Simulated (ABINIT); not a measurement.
# Sn2Pt (Fm-3m) in ABINIT: phonons with PBE

Aim: the phonons of Sn2Pt with PBE.

Program: ABINIT 10.8.3 (patched build). These are calculated values, not measurements. Logs are shortened: lines on timing, memory, paths and dates and some standing lists are left out, and cuts for length are marked. The log counts tension as positive stress, the text compression.

## 1. The structure

It takes space group Fm-3m (No. 225, cubic). The conventional cell has a = 6.425 Å, b = 6.425 Å, c = 6.425 Å, α = 90.00°, β = 90.00°, γ = 90.00°. Pt (site symmetry m-3m) has 8 Sn at 2.78 Å as nearest neighbours. Sn (site symmetry -43m) has 4 Pt at 2.78 Å as nearest neighbours.

## 2. Phonons, PBE

Input file run.abi:

```
# Datasets
ndtset 2

# Pseudopotentials
pp_dirpath "./"
pseudos "Pt.GGA_PBE-JTH.xml, Sn.GGA_PBE-JTH.xml"

# Structure
acell 3*1.0
rprim
     0.0000000000     6.0707451754     6.0707451754
     6.0707451754     0.0000000000     6.0707451754
     6.0707451754     6.0707451754     0.0000000000
ntypat 2
znucl 78 50
natom 3
typat 1 2 2
xred
            0.0            0.0            0.0
            3/4            3/4            3/4
            1/4            1/4            1/4

# Plane-wave basis
ecut 16.0
pawecutdg 32.0
pawxcdev 0

# k points
ngkpt 8 8 8
nshiftk 1
shiftk 0.0 0.0 0.0

# Exchange and correlation
ixc 11

# Bands and occupations
nband 27
occopt 7
tsmear 0.136 eV

# SCF cycle
nstep 80

# Output
prteig 0
prtebands 0
prtwf 0
prtden 0
prtpot 0

# Dataset 1: ground state
kptopt1 1
tolvrs1 1.0e-11
prtwf1 1
tolwfr1 1.0e-14
nbdbuf1 4
nline1 6

# Dataset 2: response at q = 0 to atomic displacements
rfphon2 1
rfatpol2 1 3
rfdir2 1 1 1
getwfk2 1
kptopt2 2
nqpt2 1
qpt2 0.0 0.0 0.0
tolvrs2 1.0e-8
```

Input file mrgddb.in:

```
merged_DDB
Sn2Pt
2
runo_DS1_DDB
runo_DS2_DDB
```

Input file anaddb.abi:

```
ddb_filepath "merged_DDB"
output_file "anaddb.abo"
outdata_prefix "ana"
asr 1
chneut 0
dipdip 0
dieflag 0
enunit 0
eivec 1
nph1l 1
qph1l 0.0 0.0 0.0 1.0
```

Potentials or basis: JTH PAW PBE v2.0.

Launch:

```bash
$ abinit run.abi > log 2>&1
$ mrgddb < mrgddb.in > mrgddb.log 2>&1
$ anaddb anaddb.abi > anaddb.log 2>&1
```

run.abo:

```text
.Version 10.8.3 of ABINIT
 DATASET    1 : space group Fm -3 m (#225); Bravais cF (face-center cubic)
================================================================================
 Values of the parameters that define the memory need for DATASET  1.
     intxc =       0    ionmov =       0      iscf =      17    lmnmax =      18
     lnmax =       6     mgfft =      32  mpssoang =       3    mqgrid =    3001
     natom =       3  nloc_mem =       2    nspden =       1   nspinor =       1
    nsppol =       1      nsym =      48    n1xccc =       1    ntypat =       2
    occopt =       7   xclevel =       2
       mpw =        1384          nfft =       32768          nkpt =          29
 PAW method is used; the additional fine FFT grid is defined by:
   mgfftf=        45    nfftf =     91125
================================================================================
================================================================================

 DATASET    2 : space group Fm -3 m (#225); Bravais cF (face-center cubic)
================================================================================
 Values of the parameters that define the memory need for DATASET  2 (RF).
     intxc =       0      iscf =       7    lmnmax =      18     lnmax =       6
     mgfft =      32  mpssoang =       3    mqgrid =    3001     natom =       3
  nloc_mem =       2    nspden =       1   nspinor =       1    nsppol =       1
      nsym =      48    n1xccc =       1    ntypat =       2    occopt =       7
   xclevel =       2
      nfft =       32768          nkpt =         260
================================================================================
================================================================================

--------------------------------------------------------------------------------
------------- Echo of variables that govern the present computation ------------
--------------------------------------------------------------------------------
 -outvars: echo values of preprocessed input variables --------
            acell      1.0000000000E+00  1.0000000000E+00  1.0000000000E+00 Bohr
              amu      1.95080000E+02  1.18710000E+02
             ecut      1.60000000E+01 Hartree
           getwfk1          0
           getwfk2          1
             iscf1         17
             iscf2          7
                       outvar_i_n : Printing only first  50 k-points.
              ixc          11
           jdtset        1    2
                       outvar_i_n : Printing only first  50 k-points.
           kptopt1          1
           kptopt2          2
         kptrlatt        8    0    0      0    8    0      0    0    8
          kptrlen      6.86826413E+01
            natom           3
            nband1         27
            nband2         27
           nbdbuf1          4
           nbdbuf2          2
           ndtset           2
            ngfft          32      32      32
          ngfftdg          45      45      45
             nkpt1         29
             nkpt2        260
            nline1          6
            nline2          4
             nqpt1          0
             nqpt2          1
            nstep          80
             nsym          48
           ntypat           2
                       prtocc : prtvol=0, do not print more k-points.
           occopt           7
        optdriver1          0
        optdriver2          1
        pawecutdg      3.20000000E+01 Hartree
         pawxcdev           0
           prtden           0
        prtebands           0
           prteig           0
            prtwf1          1
            prtwf2          0
           rfphon1          0
           rfphon2          1
            rprim      0.0000000000E+00  6.0707451754E+00  6.0707451754E+00
                       6.0707451754E+00  0.0000000000E+00  6.0707451754E+00
                       6.0707451754E+00  6.0707451754E+00  0.0000000000E+00
          spgroup         225
           tolvrs1     1.00000000E-11
           tolvrs2     1.00000000E-08
           tolwfr1     1.00000000E-14
           tolwfr2     0.00000000E+00
           tsmear      4.99790782E-03 Hartree
            typat      1  2  2
           useylm           1
                       outvars : Printing only first  50 k-points.
           xangst      0.0000000000E+00  0.0000000000E+00  0.0000000000E+00
                       4.8187499968E+00  4.8187499968E+00  4.8187499968E+00
                       1.6062499989E+00  1.6062499989E+00  1.6062499989E+00
            xcart      0.0000000000E+00  0.0000000000E+00  0.0000000000E+00
                       9.1061177631E+00  9.1061177631E+00  9.1061177631E+00
                       3.0353725877E+00  3.0353725877E+00  3.0353725877E+00
[... 276 lines left out ...]
 symmetric of a previously calculated perturbation.
 So, its SCF calculation is not needed.
[... 21 lines left out ...]
 The perturbation idir=   3  ipert=   3 is
 symmetric of a previously calculated perturbation.
 So, its SCF calculation is not needed.

--------------------------------------------------------------------------------
 Perturbation wavevector (in red.coord.)   0.000000  0.000000  0.000000
 Perturbation : displacement of atom   1   along direction   1
 Found     4 symmetries that leave the perturbation invariant.
 symkpt : the number of k-points, thanks to the symmetries,
 is reduced to    95 .

--------------------------------------------------------------------------------

--------------------------------------------------------------------------------

 dfpt_looppert : total number of electrons, from k and k+q
  fully or partially occupied states are    3.800000E+01 and    3.800000E+01.
 Initialisation of the first-order wave-functions :
  ireadwf=   0

--- !BeginCycle
iteration_state: {dtset: 2, }
solver: {iscf: 7, nstep: 80, nline: 4, wfoptalg: 10, }
tolerances: {tolvrs: 1.00E-08, }
...

     iter   2DEtotal(Ha)        deltaE(Ha) residm    vres2
-ETOT  1   685.02682424812     -5.286E+02 1.194E+01 3.043E+06
 ETOT  2   62.472209472912     -6.226E+02 1.452E+00 2.407E+05
 ETOT  3   6.9010951971904     -5.557E+01 7.897E-01 1.014E+03
 ETOT  4   6.3769604873594     -5.241E-01 9.150E-02 3.220E+02
 ETOT  5   6.2523175307319     -1.246E-01 3.364E-02 2.634E+01
 ETOT  6   6.2373182790438     -1.500E-02 8.731E-03 9.962E+00
 ETOT  7   6.2331252416800     -4.193E-03 4.183E-03 1.043E-01
 ETOT  8   6.2327340159013     -3.912E-04 1.154E-03 2.357E-02
 ETOT  9   6.2326648587172     -6.916E-05 5.377E-04 1.526E-03
 ETOT 10   6.2326534358531     -1.142E-05 1.721E-04 9.852E-04
 ETOT 11   6.2326508513520     -2.585E-06 7.244E-05 4.330E-04
 ETOT 12   6.2326503921360     -4.592E-07 2.948E-05 1.034E-04
 ETOT 13   6.2326502289977     -1.631E-07 1.249E-05 1.310E-06
 ETOT 14   6.2326502063799     -2.262E-08 5.096E-06 5.112E-06
 ETOT 15   6.2326501924954     -1.388E-08 2.157E-06 1.760E-07
 ETOT 16   6.2326501874090     -5.086E-09 8.817E-07 7.794E-08
 ETOT 17   6.2326501874870      7.799E-11 3.730E-07 4.091E-09

 At SCF step   17       vres2   =  4.09E-09 < tolvrs=  1.00E-08 =>converged.
================================================================================

 ----iterations are completed or convergence reached----

 Mean square residual over all n,k,spin=   48.340E-11; max=  37.295E-08

 2DEtotal=    0.6232650187E+01 Ha. Also 2DEtotal=    0.169599051588E+03 eV
    (2DErelax=   -1.2074399854E+03 Ha. 2DEnonrelax=    1.2136726356E+03 Ha)
    (  non-var. 2DEtotal :    6.2336526746E+00 Ha)

--------------------------------------------------------------------------------
 Perturbation wavevector (in red.coord.)   0.000000  0.000000  0.000000
 Perturbation : displacement of atom   2   along direction   1
 Found     2 symmetries that leave the perturbation invariant.
 symkpt : the number of k-points, thanks to the symmetries,
 is reduced to   150 .

--------------------------------------------------------------------------------

--------------------------------------------------------------------------------

 dfpt_looppert : total number of electrons, from k and k+q
  fully or partially occupied states are    3.800000E+01 and    3.800000E+01.
 Initialisation of the first-order wave-functions :
  ireadwf=   0

--- !BeginCycle
iteration_state: {dtset: 2, }
solver: {iscf: 7, nstep: 80, nline: 4, wfoptalg: 10, }
tolerances: {tolvrs: 1.00E-08, }
...

     iter   2DEtotal(Ha)        deltaE(Ha) residm    vres2
-ETOT  1   3742.8509947988      3.202E+03 2.453E+01 1.207E+07
 ETOT  2   215.45314610364     -3.527E+03 5.517E+00 6.573E+05
 ETOT  3   7.1244559375588     -2.083E+02 1.531E+00 1.036E+04
 ETOT  4   4.9240918786360     -2.200E+00 2.691E-01 3.907E+02
 ETOT  5   4.8304061004325     -9.369E-02 2.741E-02 4.233E+01
 ETOT  6   4.8135838584600     -1.682E-02 1.588E-02 1.766E+00
 ETOT  7   4.8117519170279     -1.832E-03 2.995E-03 3.022E-01
 ETOT  8   4.8114840918085     -2.678E-04 1.554E-03 1.408E-01
 ETOT  9   4.8114073364038     -7.676E-05 5.347E-04 1.934E-02
 ETOT 10   4.8113987828271     -8.554E-06 2.933E-04 1.303E-03
 ETOT 11   4.8113972467851     -1.536E-06 1.057E-04 1.965E-04
 ETOT 12   4.8113969940575     -2.527E-07 5.361E-05 9.351E-05
 ETOT 13   4.8113969107478     -8.331E-08 1.976E-05 1.119E-05
 ETOT 14   4.8113968906070     -2.014E-08 1.036E-05 9.654E-07
 ETOT 15   4.8113968868672     -3.740E-09 3.673E-06 2.832E-07
 ETOT 16   4.8113968856484     -1.219E-09 1.947E-06 5.354E-08
 ETOT 17   4.8113968853783     -2.703E-10 6.821E-07 1.840E-08
 ETOT 18   4.8113968852328     -1.456E-10 3.486E-07 5.661E-10

 At SCF step   18       vres2   =  5.66E-10 < tolvrs=  1.00E-08 =>converged.
================================================================================

 ----iterations are completed or convergence reached----

 Mean square residual over all n,k,spin=   15.830E-11; max=  34.856E-08

 2DEtotal=    0.4811396885E+01 Ha. Also 2DEtotal=    0.130924779027E+03 eV
    (2DErelax=   -5.3634453458E+02 Ha. 2DEnonrelax=    5.4115593147E+02 Ha)
    (  non-var. 2DEtotal :    4.8132724968E+00 Ha)

================================================================================

 ---- first-order wavefunction calculations are completed ----

 ==> Compute Derivative Database <==

  Dynamical matrix, in cartesian coordinates,
   if specified in the inputs, asr has been imposed
     j1       j2             matrix element
  dir pert dir pert     real part    imaginary part

   1    1   1    1         0.0804230750        -0.0000000000
   1    1   1    2        -0.0402115375        -0.0000000000
   1    1   1    3        -0.0402115375         0.0000000000

   2    1   2    1         0.0804230750        -0.0000000000
   2    1   2    2        -0.0402115375        -0.0000000000
   2    1   2    3        -0.0402115375         0.0000000000
[... 25 lines left out ...]
   3    3   3    1        -0.0402132661         0.0000000000
   3    3   3    2        -0.0383917471         0.0000000000
   3    3   3    3         0.0786050132        -0.0000000000

  Phonon wavevector (reduced coordinates) :  0.00000  0.00000  0.00000
 Phonon energies in Hartree :
   0.000000E+00  0.000000E+00  0.000000E+00  6.418633E-04  6.418633E-04
   6.418633E-04  7.352977E-04  7.352977E-04  7.352977E-04
 Phonon frequencies in cm-1    :
   0.000000E+00  0.000000E+00  0.000000E+00  1.408727E+02  1.408727E+02
   1.408727E+02  1.613792E+02  1.613792E+02  1.613792E+02

== END DATASET(S) ==============================================================
================================================================================

 -outvars: echo values of variables after computation  --------
            acell      1.0000000000E+00  1.0000000000E+00  1.0000000000E+00 Bohr
           etotal1    -1.6649388294E+02
           etotal2     4.8113968852E+00
            fcart1    -2.8876590652E-32  2.8876590652E-32 -1.4438295326E-31
                       6.6416158500E-31 -3.1764249717E-31 -4.9090204108E-31
                      -6.3528499434E-31  2.8876590652E-31  6.3528499434E-31
            fcart2     0.0000000000E+00  0.0000000000E+00  0.0000000000E+00
                       0.0000000000E+00  0.0000000000E+00  0.0000000000E+00
                       0.0000000000E+00  0.0000000000E+00  0.0000000000E+00
            rprim      0.0000000000E+00  6.0707451754E+00  6.0707451754E+00
                       6.0707451754E+00  0.0000000000E+00  6.0707451754E+00
                       6.0707451754E+00  6.0707451754E+00  0.0000000000E+00
           strten1    -1.8859189275E-04 -1.8859189275E-04 -1.8859189275E-04
                       0.0000000000E+00  0.0000000000E+00  0.0000000000E+00
           strten2     0.0000000000E+00  0.0000000000E+00  0.0000000000E+00
                       0.0000000000E+00  0.0000000000E+00  0.0000000000E+00
           xangst      0.0000000000E+00  0.0000000000E+00  0.0000000000E+00
                       4.8187499968E+00  4.8187499968E+00  4.8187499968E+00
                       1.6062499989E+00  1.6062499989E+00  1.6062499989E+00
             xred      0.0000000000E+00  0.0000000000E+00  0.0000000000E+00
                       7.5000000000E-01  7.5000000000E-01  7.5000000000E-01
                       2.5000000000E-01  2.5000000000E-01  2.5000000000E-01
 Calculation completed.
```

Wall time 11 min (1 thread of Intel Xeon Platinum 8488C (Sapphire Rapids), shared host); peak memory 0.75 GiB.

What came out:

- Free energy: -4530.5294 eV
- Band gap on the k mesh: none (metal or under the smearing width)
- Highest phonon frequency at Γ: 161 cm⁻¹

Phonon frequencies in cm⁻¹ (negative: imaginary):
| q point | frequencies |
| --- | --- |
| (0.000, 0.000, 0.000) | 0 0 0 141 141 141 161 161 161 |

 The run has no spin-orbit coupling, so splittings on Pt are missing.
